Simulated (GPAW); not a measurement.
# BP (P1) in GPAW: notebook, part 2 of 2

GPAW 26.7.0. Earlier steps stand in the parts before.

### 3 Relaxation of the atoms, r2SCAN+D4 (cell sheared at random, sigma 0.1, atoms nudged by 0.01 Å)

Contents of run.py:

```python
from ase.calculators.mixing import SumCalculator
from ase.io import read, write
from ase.optimize import BFGSLineSearch
from dftd4.ase import DFTD4
from gpaw import GPAW, PW

atoms = read('BP.cif')

calc = GPAW(mode=PW(800),
            xc='MGGA_X_R2SCAN+MGGA_C_R2SCAN',
            kpts={'size': (7, 5, 7), 'gamma': True},
            occupations={'name': 'fermi-dirac', 'width': 0.05},
            nbands=11,
            convergence={'density': 1e-05, 'energy': 1e-05},
            maxiter=150,
            txt='gpaw.txt')
atoms.calc = SumCalculator([calc, DFTD4(method='r2scan')])
opt = BFGSLineSearch(atoms, trajectory='relax.traj', logfile='-')
done = opt.run(fmax=0.05, steps=60)
calc.write('gs.gpw')
write('result.traj', atoms)
print('Converged:', done)
print('Cell:', atoms.cell.cellpar().round(4))
print('Volume:', round(atoms.get_volume(), 4))
print(atoms.get_scaled_positions().round(5))
```

Contents of BP.cif:

```cif
data_BP
_cell_length_a 2.77320251
_cell_length_b 3.74090412
_cell_length_c 3.00857838
_cell_angle_alpha 60.93658372
_cell_angle_beta 56.66108642
_cell_angle_gamma 65.96841668
_space_group_name_H-M_alt 'P1'
_space_group_name_Hall 'P 1'
_space_group_IT_number 1
loop_
_space_group_symop_operation_xyz
'x,y,z'
loop_
_atom_site_label
_atom_site_type_symbol
_atom_site_symmetry_multiplicity
_atom_site_Wyckoff_symbol
_atom_site_fract_x
_atom_site_fract_y
_atom_site_fract_z
_atom_site_occupancy
B1 B 1 a 0.9956595800 0.0021578700 0.9977945800 1
P1 P 1 a 0.7543404200 0.7478421300 0.7522054200 1
```

Potentials or basis: GPAW PAW data sets (gpaw-data 1.2.1), pw.

Run with:

```sh
> OMP_NUM_THREADS=1 python run.py
```

gpaw.txt:

```text
__  _  _
 | _ |_)|_||  |
 |__||  | ||/\| - 26.7.0

Input parameters:
  mode=PW(ecut=800.0),
  convergence={'density': 1e-05, 'energy': 1e-05},
  kpts=MonkhorstPack(size=(7, 5, 7), gamma=True),
  maxiter=150,
  nbands=11,
  occupations=Occupations(name='fermi-dirac', width=0.05),
  xc=XC(name='MGGA_X_R2SCAN+MGGA_C_R2SCAN')

Diagonalizing LCAO Hamiltonian
Converting LCAO to pw mode

       B P

Atoms  # Å, Bohr magnetons
|   | symbol |        x |        y |        z |    initial magnetic moments |
|---|--------|----------|----------|----------|-----------------------------|
| 0 |      B | 4.414292 | 0.868401 | 2.355488 | ( 0.0000,  0.0000,  0.0000) |
| 1 |      P | 4.474997 | 3.204214 | 1.775727 | ( 0.0000,  0.0000,  0.0000) |

Unit cell  # Å
| periodic |        x |        y |        z |  lengths |    angles |
|----------|----------|----------|----------|----------|-----------|
|      yes | 2.773203 | 0.000000 | 0.000000 | 2.773203 | 60.936584 |
|      yes | 1.523446 | 3.416647 | 0.000000 | 3.740904 | 56.661086 |
|      yes | 1.653486 | 0.862931 | 2.360694 | 3.008578 | 65.968417 |

Number of symmetries: 1
Symmetry operations  # r_c * U_cc + t_c -> r_c
|   | kind |            matrix            |
|---|------|------------------------------|
| 0 |  E   |  1, 0, 0,  0, 1, 0,  0, 0, 1 |

BZ-sampling:
  Number of BZ points: 245
  Number of IBZ points: 123

  Monkhorst-Pack size: [7, 5, 7]
  Monkhorst-Pack shift: [0, 0, 0]

K-points  # in reciprocal-cell coordinates
|     |                                coordinates |     weight |
|-----|--------------------------------------------|------------|
|   0 | (  0.00000000,   0.00000000,   0.00000000) | 0.00408163 |
|   1 | (  0.00000000,   0.00000000,   0.14285714) | 0.00816327 |
|   2 | (  0.00000000,   0.00000000,   0.28571429) | 0.00816327 |
|   3 | (  0.00000000,   0.00000000,   0.42857143) | 0.00816327 |
|   4 | (  0.00000000,   0.20000000,  -0.42857143) | 0.00816327 |
|   5 | (  0.00000000,   0.20000000,  -0.28571429) | 0.00816327 |
|   6 | (  0.00000000,   0.20000000,  -0.14285714) | 0.00816327 |
|   7 | (  0.00000000,   0.20000000,   0.00000000) | 0.00816327 |
|   8 | (  0.00000000,   0.20000000,   0.14285714) | 0.00816327 |
|   9 | (  0.00000000,   0.20000000,   0.28571429) | 0.00816327 |
| ... |                                            |            |
| 122 | (  0.42857143,   0.40000000,   0.42857143) | 0.00816327 |

Plane wave coefficients: 1161
Cutoff: 800.0 eV

Spin-components: 1 (collinear spins)
Bands:           11
Projectors:      10
Spin-degeneracy: 2
Datatype:        complex128

Parallelization:
  kpt:    1
  domain: 1
  band:   1

Density:
  Valence electrons: 8.0
  Components: 1
  Grid points: [20 25 20]
  Charge: 0.0  # |e|

Potential:
  Grid points: [20 25 20]

species:
  B:
    name:    Boron
    Z:       5.0
    valence: 3
    core:    2
    charge:  0.0  # [|e|]
    compensation charges:
      type: gauss
      rc: 0.20  # [Å]
      lmax: 2
    cutoffs:
      filter: 1.14  # [Å]
      core: 1.38  # [Å]
    projectors
    | kind |    occ | energy [eV] | rcut [Å] |
    |------|--------|-------------|----------|
    |   2s |  2.000 |      -9.443 |    0.635 |
    |   2p |  1.000 |      -3.606 |    0.635 |
    |    s |        |      17.768 |    0.635 |
    |    p |        |      23.605 |    0.635 |
    |    d |        |       0.000 |    0.635 |

    Using partial waves for B as LCAO basis

  P:
    name:    Phosphorus
    Z:       15.0
    valence: 5
    core:    10
    charge:  0.0  # [|e|]
    compensation charges:
      type: gauss
      rc: 0.30  # [Å]
      lmax: 2
    cutoffs:
      filter: 1.69  # [Å]
      core: 1.81  # [Å]
    projectors
    | kind |    occ | energy [eV] | rcut [Å] |
    |------|--------|-------------|----------|
    |   3s |  2.000 |     -13.968 |    0.953 |
    |   3p |  3.000 |      -5.506 |    0.953 |
    |    s |        |      13.244 |    0.953 |
    |    p |        |      21.705 |    0.953 |
    |    d |        |       0.000 |    0.953 |

    Using partial waves for P as LCAO basis

Reference energy: -9972.403226  # eV

eigensolver:
  PPCG
  Converge bands: occupied
  niter=2

density mixing:
  MSR1-Mixer
  Pratt-step length: 0.05
  Maximum mixing coefficient: 0.75
  Old densities: 10
  SVD Regularization: 0.005
  Good broyden scale: 1.0
  Trust region scale: 1.0
  Backstep threshold: 4.0
  History deletion threshold: 6.0
  Fourier metric: weight=20.0, sigma=0.015

occupation numbers:
  Fermi-Dirac:
    width: 0.0500  # eV

poisson solver:
  ecut: 6400.0  # eV

xc functional:
  name: MGGA_X_R2SCAN+MGGA_C_R2SCAN with 2 nearest neighbor stencil

convergence criteria:
- Maximum integral of absolute [dens]ity change: 1e-05 electrons / valence electron
- Maximum [total energy] change in last 3 cyles: 1e-05 eV / valence electron
- Maximum integral of absolute [eigenst]ate change: 4e-08 eV^2 / valence electron
maximum number of iterations: 150

SCF iterations
|iter     | |      energy | eigst |  dens |
|---------|-|-------------|-------|-------|
|iter:   1| |  -17.026848 | +0.29 |       |
|iter:   2| |  -15.458249 | -1.34 | -0.72 |
|iter:   3| |  -15.004217 | -1.45 | -0.76 |
|iter:   4| |  -14.966633 | -2.29 | -1.23 |
|iter:   5| |  -14.964065 | -3.32 | -1.79 |
|iter:   6| |  -14.964095 | -4.38 | -2.33 |
|iter:   7| |  -14.964132c| -5.44 | -2.88 |
|iter:   8| |  -14.964132c| -6.62 | -3.58 |
|iter:   9| |  -14.964132c| -7.97c| -4.47 |
|iter:  10| |  -14.964132c| -8.28c| -5.04c|

Converged in 10 steps
Energy contributions relative to reference atoms: (reference = -9972.403226)

Energy contributions:
  Kinetic:          20.799594
  Coulomb:         -15.638389
  Zero:             -0.064617
  External:          0.000000
  Xc:              -20.058300
  Entropy:          -0.004840
  Spinorbit:         0.000000
  ----------------------------
  Free energy:     -14.966552
  Extrapolated:    -14.964132

dipole moment: (9.551448, -1.395406, 5.874594)  # |e|*Ang

Fermi level: 8.969
Eigenvalues  # (at kpt = [0.000, 0.000, 0.000])
| band index |      eig [eV] | occ [0-2] |
|------------|---------------|-----------|
|          0 |        -8.491 |     2.000 |
|          1 |         6.116 |     2.000 |
|          2 |         6.830 |     2.000 |
|          3 |         8.995 |     0.745 |
|          4 |        10.527 |     0.000 |
|          5 |        13.895 |     0.000 |
|          6 |        15.720 |     0.000 |
|          7 |        19.951 |     0.000 |
|          8 |        21.627 |     0.000 |
|          9 |        23.848 |     0.000 |
|         10 |        24.202 |     0.000 |
[... 234 lines left out ...]
Forces  # eV/Ang
|        x |        y |        z |
|----------|----------|----------|
| -0.06618 | -0.06908 | -0.06518 |  # B    0
|  0.06626 |  0.06896 |  0.06510 |  # P    1

       B P

Atoms  # Å, Bohr magnetons
|   | symbol |        x |        y |        z |    initial magnetic moments |
|---|--------|----------|----------|----------|-----------------------------|
| 0 |      B | 4.384465 | 0.887968 | 2.342430 | ( 0.0000,  0.0000,  0.0000) |
| 1 |      P | 4.504823 | 3.184650 | 1.788776 | ( 0.0000,  0.0000,  0.0000) |

Unit cell  # Å
| periodic |        x |        y |        z |  lengths |    angles |
|----------|----------|----------|----------|----------|-----------|
|      yes | 2.773203 | 0.000000 | 0.000000 | 2.773203 | 60.936584 |
|      yes | 1.523446 | 3.416647 | 0.000000 | 3.740904 | 56.661086 |
|      yes | 1.653486 | 0.862931 | 2.360694 | 3.008578 | 65.968417 |

convergence criteria:
- Maximum integral of absolute [dens]ity change: 1e-05 electrons / valence electron
- Maximum [total energy] change in last 3 cyles: 1e-05 eV / valence electron
- Maximum integral of absolute [eigenst]ate change: 4e-08 eV^2 / valence electron
maximum number of iterations: 150

SCF iterations
|iter     | |      energy | eigst |  dens |
|---------|-|-------------|-------|-------|
|iter:   1| |  -15.011998c| -3.31 |       |
|iter:   2| |  -15.012500 | -5.00 | -2.49 |
|iter:   3| |  -15.012237 | -4.72 | -2.51 |
|iter:   4| |  -15.012246 | -6.06 | -3.03 |
|iter:   5| |  -15.012248c| -6.73 | -3.33 |
|iter:   6| |  -15.012248c| -7.73c| -3.83 |
|iter:   7| |  -15.012248c| -8.35c| -4.15 |
|iter:   8| |  -15.012248c| -8.58c| -5.04c|

Converged in 8 steps
Energy contributions relative to reference atoms: (reference = -9972.403226)

Energy contributions:
  Kinetic:          17.800005
  Coulomb:         -13.197956
  Zero:             -0.061804
  External:          0.000000
  Xc:              -19.549957
  Entropy:          -0.005072
  Spinorbit:         0.000000
  ----------------------------
  Free energy:     -15.014784
  Extrapolated:    -15.012248

dipole moment: (9.621482, -1.331830, 5.888031)  # |e|*Ang

Fermi level: 9.140
Eigenvalues  # (at kpt = [0.000, 0.000, 0.000])
| band index |      eig [eV] | occ [0-2] |
|------------|---------------|-----------|
|          0 |        -8.414 |     2.000 |
|          1 |         6.045 |     2.000 |
|          2 |         6.817 |     2.000 |
|          3 |         9.060 |     1.664 |
|          4 |        11.037 |     0.000 |
|          5 |        14.290 |     0.000 |
|          6 |        15.465 |     0.000 |
|          7 |        19.932 |     0.000 |
|          8 |        21.159 |     0.000 |
|          9 |        23.875 |     0.000 |
|         10 |        24.251 |     0.000 |

No gap
No difference between direct/indirect transitions

Forces  # eV/Ang
|        x |        y |        z |
|----------|----------|----------|
| -0.01271 |  0.05047 | -0.03708 |  # B    0
|  0.01281 | -0.05048 |  0.03698 |  # P    1

# Writing to gs.gpw (mode='')
```

It took 5.7 min on 1 thread of Arm Neoverse V1, shared host; peak memory 0.24 GiB.

What came out:

```yaml
Free_energy: -15.3016 eV
Energy_gained_by_relaxing: 23.3 meV/atom
Ionic_steps: 3
Largest_force_after_relaxing: 0.031 eV/Å
Band_gap_on_the_k_mesh: none (metal or under the smearing width)
Dispersion_energy_per_atom: -0.143 eV
```

Forces in eV/Å, atoms in the order of the input:
```
B   -0.014  0.007 -0.027
P    0.014 -0.007  0.027
```

Step by step:
```
step  energy change (eV)  largest force (eV/Å)
   1              0.0000                1.2637
   2             -0.0455                0.1383
   3             -0.0467                0.0311
```

Final structure:
```
CELL_PARAMETERS angstrom
2.77320 0.00000 0.00000
1.52345 3.41665 0.00000
1.65349 0.86293 2.36069
ATOMIC_POSITIONS crystal
B 0.98429 0.00928 0.99226
P 0.76571 0.74072 0.75773
```

Levels at points of the mesh, in eV from the Fermi level:
```tsv
k point	band 1	band 2	band 3	band 4	band 5	band 6	band 7
(0.00, 0.00, 0.00)	-17.55	-3.10	-2.32	-0.08	1.90	5.15	6.32
```

Caveat: the k mesh is coarse (spacing up to 0.39 Å⁻¹), so the values aren't converged; the real-space grid changes only in steps as the cell moves; the PAW data sets were made with another functional, which shifts forces and pressure a little.
